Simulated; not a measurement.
**Field gradients at the nuclei in H₂SO₄**

The cell is a Materials Project structure (computed, not necessarily an observed phase).

Space group C2 (No. 5); a = 8.1981, b = 4.5877, c = 9.0677 Å, β = 116.79°.

| site | Wyckoff | site symmetry | x | y | z |
| --- | --- | --- | --- | --- | --- |
| H1 | 4c | 1 | 0.6233 | 0.8661 | 0.8874 |
| H3 | 4c | 1 | 0.2380 | 0.1305 | 0.6099 |
| S5 | 2b | 2 | 0.5000 | 0.3611 | 0.5000 |
| S6 | 2a | 2 | 0.5000 | 0.5945 | 0.0000 |
| O7 | 4c | 1 | 0.4115 | 0.1996 | 0.5781 |
| O9 | 4c | 1 | 0.4987 | 0.7961 | 0.8641 |
| O11 | 4c | 1 | 0.1365 | 0.0622 | 0.6340 |
| O13 | 4c | 1 | 0.8335 | 0.9333 | 0.9256 |

One atom of each set is listed; the run and its k-mesh use a cell of 14 atoms with edges of 4.70, 4.70, 9.07 Å.

Computed with an electronic-structure code: DFT, r2SCAN, plane waves and PAW, scalar-relativistic, 500 eV cutoff, Γ-centred 6×6×3 k-points, Fermi–Dirac smearing 0.02 eV.

Conventions: |V_zz| ≥ |V_yy| ≥ |V_xx|, η = (V_xx − V_yy)/V_zz, C_Q = eQV_zz/h.

²H: I = 1, Q = 2.858 mb; 33S: I = 3/2, Q = -69.40 mb; ¹⁷O: I = 5/2, Q = -25.58 mb. Quadrupole moments are those of Pyykkö's year-2017 table.

```csv
site,atoms,first shell,V_zz (10²¹ V/m²),η,C_Q (MHz)
H1,2,1 O at 1.00 Å; also 1 O at 1.63 Å,2.88,0.15,0.199
H3,2,1 O at 1.00 Å; also 1 O at 1.61 Å,2.81,0.14,0.194
S5,1,4 O at 1.43–1.53 Å,-5.14,0.63,8.63
S6,1,4 O at 1.43–1.54 Å,-5.29,0.63,8.87
O7,2,1 S at 1.43 Å; also 1 H at 1.61 Å,13.00,0.06,-8.04
O9,2,"1 H at 1.00 Å, 1 S at 1.54 Å, angle 113°",15.29,0.78,-9.46
O11,2,"1 H at 1.00 Å, 1 S at 1.53 Å, angle 113°",15.32,0.76,-9.47
O13,2,1 S at 1.43 Å; also 1 H at 1.63 Å,12.93,0.06,-8.00
```

At H1 and H3 V_zz points along its bond to O (within 1°) in each case. At O7 and O13 V_zz points along its bond to S (within 2°) in each case.

The largest force is 0.4 eV/Å, so the atoms aren't at the calculated equilibrium and relaxing them would move these values.

The run took 67 s of wall time (67 s of CPU time) and 0.79 GiB at its peak, on 1 thread of Arm Neoverse V1 (aarch64; 8 cores open to the job, memory cap 2.5 GiB, no GPU), a shared host with a load of 0.6 a core.
